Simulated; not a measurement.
**MgAu: competing structures**

Theory: DFT PBE, scalar-relativistic, plane waves, PAW. Settings: cutoff 420 eV, Γ-centred meshes no coarser than 0.19 Å⁻¹ for metals and 0.3 Å⁻¹ for insulators (2π included), Gaussian smearing.

Temperature and zero-point effects are left out. Larger cells and other orderings weren't all tried, so the list isn't exhaustive. The k mesh leaves about 4 meV/atom of noise in metals. Spin–orbit coupling is left out. No run is spin-polarised.

| # | started from | space group | atoms | V (Å³/atom) | ΔE (meV/atom) | gap on mesh (eV) |
| --- | --- | --- | --- | --- | --- | --- |
| 1 | database cell | Pm-3m (No. 221) | 2 | 18.1 | 0 | 0.00 |
| 2 | rock salt type | Fm-3m (No. 225) | 2 | 21.0 | 240 | 0.00 |
| 3 | wurtzite type, changed | P6_3/mmc (No. 194) | 4 | 25.6 | 390 | 0.00 |
| 4 | a random cell | P6/mmm (No. 191) | 4 | 27.2 | 505 | 0.00 |
| 5 | zinc blende type | F-43m (No. 216) | 2 | 28.3 | 585 | 0.00 |

The lowest structure: Space group Pm-3m (No. 221), cubic, a = 3.306 Å. Around Mg lie 8 Au at 2.86 Å and 6 Mg at 3.31 Å; around Au lie 8 Mg at 2.86 Å and 6 Au at 3.31 Å. Its energy against the elements is -0.61 eV/atom. The zero of energy is the lowest elemental structures computed at the same level; no fitted shifts are applied.

```
Mg Au
1.0
     3.30552    0.00000    0.00000
     0.00000    3.30552    0.00000
     0.00000    0.00000    3.30552
Mg Au
1 1
Direct
  0.50000 0.50000 0.50000
  0.00000 0.00000 0.00000
```

The second: Space group Fm-3m (No. 225), cubic, a = 5.520 Å. Mg is coordinated by 6 Au at 2.76 Å; Au is coordinated by 6 Mg at 2.76 Å.

Timing: 14 of the runs behind this took 5.2 s to 3.1 min of wall time each (median 18 s), on 1 to 4 threads of various Arm Neoverse and Intel Xeon processors (where recorded). Launch command of the longest: `dft run input.yaml --threads 1 --pin off --max-ram 2560MiB --backend cpu --events-out ev --progress --plain --runs-dir out`. Some hosts were shared, and the program was a development build.
